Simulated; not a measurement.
Crystal: Al3Os2.

```xyz
5
Lattice="-1.5542 1.5542 7.0704 1.5542 -1.5542 7.0704 1.5542 1.5542 -7.0704" Properties=species:S:1:pos:R:3 pbc="T T T"
Os    0.0000    0.0000    8.5886
Os    0.0000    0.0000    5.5523
Al    0.0000    0.0000   11.3725
Al    0.0000    0.0000    2.7683
Al    0.0000    0.0000    0.0000
```

The cell comes from a database or a generator and needn't be the stable form of this composition.

* Program: an electronic-structure code
* Task: single point
* Functional: PBE
* Potentials or basis: built-in PAW
* Cutoff: 420 eV (not typed: the program's choice for these potentials)
* k mesh: 12 × 12 × 12
* Occupations: fermi-dirac, width 0.05 eV
* Spin: no spin polarisation

On this cell: pressure 4.8 GPa; largest force 0.243 eV/Å; band gap on the k mesh none (metal or under the smearing width).

The same run follows on a disturbed copy (atoms moved at random, drawn with an rms of 0.05 Å):

```xyz
5
Lattice="-1.5542 1.5542 7.0704 1.5542 -1.5542 7.0704 1.5542 1.5542 -7.0704" Properties=species:S:1:pos:R:3 pbc="T T T"
Os    0.0058   -0.0124    8.5471
Os    0.0060   -0.0688    5.5306
Al   -0.0185    0.0097   11.3640
Al   -0.0294    0.0068    2.7275
Al    0.0036    0.0614   -0.0160
```

Task: What does the disturbed cell give?

Result: The energy (extrapolated to zero smearing) moves by +15.5 meV/atom; pressure 5.6 GPa; largest force 1.069 eV/Å; band gap on the k mesh none (metal or under the smearing width).

Forces on the atoms (eV/Å):
```
Os  -0.251  0.357 -0.063
Os  -0.204  1.026  0.222
Al   0.162 -0.533 -0.499
Al   0.295 -0.159  0.435
Al  -0.001 -0.692 -0.094
```

Stress tensor (GPa, compression positive):
```
 5.34 -0.19  0.04
-0.19  4.98  1.16
 0.04  1.16  6.52
```

Time and hardware: of two timed runs behind this (PBE single point; inputs of 5 atoms), the shorter took 4.5 s of wall time and the longer 42 s, on 2 threads of AMD EPYC 7B13 (Zen 3). Launch command: `dft run input.yaml --threads 2 --pin off --max-ram 5120MiB --backend cpu --events-out ev --progress --plain --runs-dir out`. The hosts were shared, and the program was a development build.
